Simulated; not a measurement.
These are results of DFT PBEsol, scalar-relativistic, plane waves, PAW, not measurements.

Structure of ScPt$_{3}$:

```xyz
4
Lattice="3.9514 0.0000 0.0000 0.0000 3.9514 0.0000 0.0000 0.0000 3.9514" Properties=species:S:1:pos:R:3 pbc="T T T"
Sc    0.0000    0.0000    0.0000
Pt    0.0000    1.9757    1.9757
Pt    1.9757    0.0000    1.9757
Pt    1.9757    1.9757    0.0000
```

Cutoff 420 eV; k points 10×10×10 on the computed 4-atom cell (Γ-centred); Gaussian smearing, width 0.10 eV; no spin polarisation.

Levels along Γ–X–M–Γ–R–X | R–M, in eV from the Fermi level, sorted by energy at each point. Points in fractions of the primitive reciprocal vectors: Γ (0.000 0.000 0.000), X (0.000 0.500 0.000), M (0.500 0.500 0.000), R (0.500 0.500 0.500).
```csv
point,"k (1/Å, with 2π)",band 28,band 29,band 30,band 31,band 32,band 33,band 34
Γ,0.000,-1.02,0.03,0.52,0.52,0.52,2.43,2.43
-,0.114,-1.01,-0.03,0.24,0.24,0.52,1.98,2.56
-,0.227,-1.00,-0.35,-0.35,-0.20,0.52,1.06,2.67
-,0.341,-1.01,-1.01,-0.99,-0.47,0.00,0.52,2.55
-,0.454,-1.59,-1.59,-1.09,-1.01,-0.72,0.52,2.30
-,0.568,-1.92,-1.92,-1.83,-1.43,-0.79,0.52,2.04
-,0.681,-2.28,-1.98,-1.98,-1.79,-0.79,0.53,1.84
X,0.795,-2.42,-1.98,-1.98,-1.95,-0.78,0.53,1.77
-,0.909,-2.54,-1.97,-1.92,-1.82,-0.85,0.37,1.78
-,1.022,-2.73,-1.94,-1.86,-1.53,-1.03,0.00,1.80
-,1.136,-2.80,-1.88,-1.84,-1.32,-1.25,-0.45,1.81
-,1.249,-2.87,-1.93,-1.80,-1.68,-1.05,-0.89,1.84
-,1.363,-2.76,-2.12,-2.07,-1.72,-1.28,-0.99,1.90
-,1.476,-2.53,-2.39,-2.31,-1.66,-1.55,-1.06,1.97
M,1.590,-2.49,-2.41,-2.41,-1.65,-1.63,-1.13,2.00
-,1.751,-2.52,-2.38,-2.26,-1.71,-1.44,-0.98,1.98
-,1.911,-2.31,-2.19,-1.91,-1.83,-1.00,-0.71,1.96
-,2.072,-2.16,-1.92,-1.77,-1.31,-0.53,-0.41,1.98
-,2.233,-1.61,-1.59,-1.30,-0.79,-0.10,0.10,2.06
-,2.393,-1.26,-1.11,-0.76,-0.34,0.23,0.98,2.19
-,2.554,-1.04,-0.14,0.02,0.07,0.45,1.93,2.34
Γ,2.715,-1.02,0.03,0.52,0.52,0.52,2.43,2.43
-,2.911,-1.09,-0.19,-0.19,-0.17,0.42,1.89,2.45
-,3.108,-1.53,-1.28,-1.28,-0.83,0.31,0.95,2.42
-,3.305,-2.38,-1.69,-1.53,-1.53,0.20,0.23,2.28
-,3.501,-2.42,-2.42,-1.73,-1.73,-0.14,0.17,2.02
-,3.698,-2.43,-2.43,-1.70,-1.70,-0.09,0.12,1.72
-,3.895,-2.19,-1.14,-0.89,-0.89,0.09,0.14,1.16
R,4.092,-2.15,-0.39,0.07,0.07,0.07,0.38,0.38
-,4.252,-2.14,-0.96,-0.65,-0.60,0.05,0.11,1.02
-,4.413,-2.20,-2.16,-1.40,-1.19,-0.45,-0.02,1.61
-,4.573,-2.36,-2.25,-1.86,-1.72,-0.82,-0.13,1.91
-,4.734,-2.33,-2.17,-1.99,-1.88,-1.00,-0.21,1.95
-,4.895,-2.52,-2.00,-1.96,-1.35,-1.28,-0.14,1.88
-,5.055,-2.60,-1.99,-1.91,-1.69,-0.92,0.24,1.80
X,5.216,-2.42,-1.98,-1.98,-1.95,-0.78,0.53,1.77
R,5.216,-2.15,-0.39,0.07,0.07,0.07,0.38,0.38
-,5.330,-2.13,-0.63,-0.41,-0.41,0.01,0.26,0.82
-,5.443,-2.06,-1.18,-1.03,-1.03,-0.16,-0.04,1.28
-,5.557,-1.97,-1.82,-1.61,-1.61,-0.43,-0.39,1.62
-,5.670,-2.42,-2.09,-2.09,-1.85,-0.76,-0.71,1.82
-,5.784,-2.89,-2.34,-2.34,-1.74,-1.13,-0.95,1.93
-,5.897,-2.64,-2.40,-2.40,-1.66,-1.47,-1.09,1.98
M,6.011,-2.49,-2.41,-2.41,-1.65,-1.63,-1.13,2.00
```

Spin-orbit coupling is left out, which matters for the bands of heavy elements.

A run of the PBEsol single point behind this (4 atoms in its input) needed 45 s of wall time on one thread of Arm Neoverse V1, with a peak memory of 0.44 GiB. Launch command: `dft run input.yaml --threads 1 --pin off --max-ram 2560MiB --backend cpu --events-out ev --progress --plain --runs-dir out`. The host was shared, so the time is rough. The program was a development build.
